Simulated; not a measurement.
**CdSe with a Cd vacancy, one structure, two calculations**

Cell: a supercell of CdSe (wurtzite type, P6_3mc) built from an entry of the Crystallography Open Database (COD), with the ions relaxed around the defect (PBE).

```cif
data_structure
_symmetry_space_group_name_H-M 'P 1'
_symmetry_Int_Tables_number 1
_cell_length_a 8.6000
_cell_length_b 8.6000
_cell_length_c 14.0400
_cell_angle_alpha 90.000
_cell_angle_beta 90.000
_cell_angle_gamma 120.000
_cell_volume 899.28
loop_
_atom_site_label
_atom_site_type_symbol
_atom_site_fract_x
_atom_site_fract_y
_atom_site_fract_z
_atom_site_occupancy
Cd1 Cd 0.16667 0.33333 0.50441 1
Cd2 Cd 0.18217 0.84109 0.99585 1
Cd3 Cd 0.16721 0.83360 0.50336 1
Cd4 Cd 0.65891 0.31783 0.99585 1
Cd5 Cd 0.66640 0.33279 0.50336 1
Cd6 Cd 0.65891 0.84109 0.99585 1
Cd7 Cd 0.66640 0.83360 0.50336 1
Cd8 Cd 0.32388 0.17612 0.24678 1
Cd9 Cd 0.33244 0.16756 0.76428 1
Cd10 Cd 0.32388 0.64776 0.24678 1
Cd11 Cd 0.33244 0.66487 0.76428 1
Cd12 Cd 0.85224 0.17612 0.24678 1
Cd13 Cd 0.83513 0.16756 0.76428 1
Cd14 Cd 0.83333 0.66667 0.24544 1
Cd15 Cd 0.83333 0.66667 0.75651 1
Se16 Se 0.16667 0.33333 0.16507 1
Se17 Se 0.16667 0.33333 0.69164 1
Se18 Se 0.17061 0.83530 0.18873 1
Se19 Se 0.16953 0.83476 0.69241 1
Se20 Se 0.66470 0.32939 0.18873 1
Se21 Se 0.66524 0.33047 0.69241 1
Se22 Se 0.66470 0.83530 0.18873 1
Se23 Se 0.66524 0.83476 0.69241 1
Se24 Se 0.33289 0.16711 0.43765 1
Se25 Se 0.31895 0.18105 0.94915 1
Se26 Se 0.33289 0.66579 0.43765 1
Se27 Se 0.31895 0.63790 0.94915 1
Se28 Se 0.83421 0.16711 0.43765 1
Se29 Se 0.86210 0.18105 0.94915 1
Se30 Se 0.83333 0.66667 0.43795 1
Se31 Se 0.83333 0.66667 0.94432 1
```

Atom numbers follow the list; atoms alike are taken as one site, whose name carries the number of the first.

First run. The numbers come from a DFT calculation (PBE, plane waves and PAW, scalar-relativistic, collinear spin, 420 eV cutoff, Γ-centred 3×3×2 k-points, Fermi–Dirac smearing 0.01 eV, cell charge -1). Start moments as typed (μB): 0 0 0 0 0 0 0 0 0 0 0 0 0 0 0 0.5 0 0 0 0 0 0 0 0 0.5 0 0.5 0 0.5 0 0 by atom.

```csv
site,atom,V_zz (10²¹ V/m²),η,m (μB)
Cd1,1,-0.89,0.00,0.00
Cd2,2,-4.86,0.62,0.00
Cd3,3,0.15,0.89,0.00
Cd8,8,-4.88,0.15,0.00
Cd9,9,-4.91,0.21,0.00
Cd14,14,3.29,0.00,0.00
Cd15,15,-1.68,0.00,0.00
Se16,16,-9.11,0.00,0.02
Se17,17,2.30,0.00,0.01
Se18,18,-4.09,0.28,0.01
Se19,19,2.23,0.07,0.01
Se24,24,-1.26,0.82,0.00
Se25,25,-3.68,0.54,0.05
Se31,31,-0.45,0.00,0.01
```

Second run. The same atoms and settings, except that the functional is r2SCAN and the cutoff is 500 eV.

Question: What does the second run give?

Answer: 

```json
{"site": "Cd1", "atom": "1", "V_zz": "-1.01", "η": "0.00", "change of V_zz": "-0.12", "m (μB)": "0.00"}
{"site": "Cd2", "atom": "2", "V_zz": "-5.25", "η": "0.59", "change of V_zz": "-0.39", "m (μB)": "0.00"}
{"site": "Cd3", "atom": "3", "V_zz": "0.16", "η": "0.70", "change of V_zz": "+0.01", "m (μB)": "0.00"}
{"site": "Cd8", "atom": "8", "V_zz": "-5.29", "η": "0.15", "change of V_zz": "-0.41", "m (μB)": "0.00"}
{"site": "Cd9", "atom": "9", "V_zz": "-5.29", "η": "0.20", "change of V_zz": "-0.38", "m (μB)": "0.00"}
{"site": "Cd14", "atom": "14", "V_zz": "3.55", "η": "0.00", "change of V_zz": "+0.26", "m (μB)": "0.00"}
{"site": "Cd15", "atom": "15", "V_zz": "-1.78", "η": "0.00", "change of V_zz": "-0.10", "m (μB)": "0.00"}
{"site": "Se16", "atom": "16", "V_zz": "-9.18", "η": "0.00", "change of V_zz": "-0.07", "m (μB)": "0.02"}
{"site": "Se17", "atom": "17", "V_zz": "2.00", "η": "0.00", "change of V_zz": "-0.30", "m (μB)": "0.01"}
{"site": "Se18", "atom": "18", "V_zz": "-4.03", "η": "0.29", "change of V_zz": "+0.06", "m (μB)": "0.01"}
{"site": "Se19", "atom": "19", "V_zz": "2.09", "η": "0.09", "change of V_zz": "-0.14", "m (μB)": "0.01"}
{"site": "Se24", "atom": "24", "V_zz": "-1.31", "η": "0.82", "change of V_zz": "-0.05", "m (μB)": "0.00"}
{"site": "Se25", "atom": "25", "V_zz": "-3.25", "η": "0.38", "change of V_zz": "+0.43", "m (μB)": "0.07"}
{"site": "Se31", "atom": "31", "V_zz": "-0.49", "η": "0.00", "change of V_zz": "-0.04", "m (μB)": "0.01"}
```

The largest change of V_zz is on Se25, from -3.68 to -3.25. In per cent, |V_zz| changes by +8 on Cd, -13 to +1 on Se (all sites that start above 2). Where |V_zz| stays above 0.1, η moves most on Cd3, from 0.89 to 0.70. The table leaves out 1 of the 15 sites, with |V_zz| up to 0.33; their tensors move by 0.01 at most along any direction. The statements above cover all sites. The absolute magnetisation of the cell goes from 0.4 to 0.5 μB.

The defect repeats with the cell of 31 atoms, so it feels its images: sites between two images don't show the values beside a lone defect, and zeros or small values of η there can come from the images' arrangement. Cd and Se carry a gradient in the pure host already, so the values there aren't the defect's effect alone. The relaxation keeps the symmetry of the vacancy's site, so distortions that break it, Jahn–Teller ones too, aren't explored. A uniform background compensates the cell's charge. The defect cell has no gap above 0.1 eV on its mesh, so the values can hang on the smearing and the k-mesh. Without spin–orbit coupling (the program notes it for Cd) the gradients can shift by some per cent, and by up to a factor of two, as the program warns.
For the second run: The program didn't check the stability of this electronic state in full, so a lower one may lie near.

Run times: of two timed runs behind this (inputs of 31 atoms), the shorter took 8.4 min of wall time and the longer 17 min, on 4 threads of Arm Neoverse V1. Launch command: `dft run input.yaml --threads 4 --pin off --max-ram 10240MiB --backend cpu --events-out ev --progress --plain --runs-dir out`. The machines were shared with other jobs. The program was a development build.
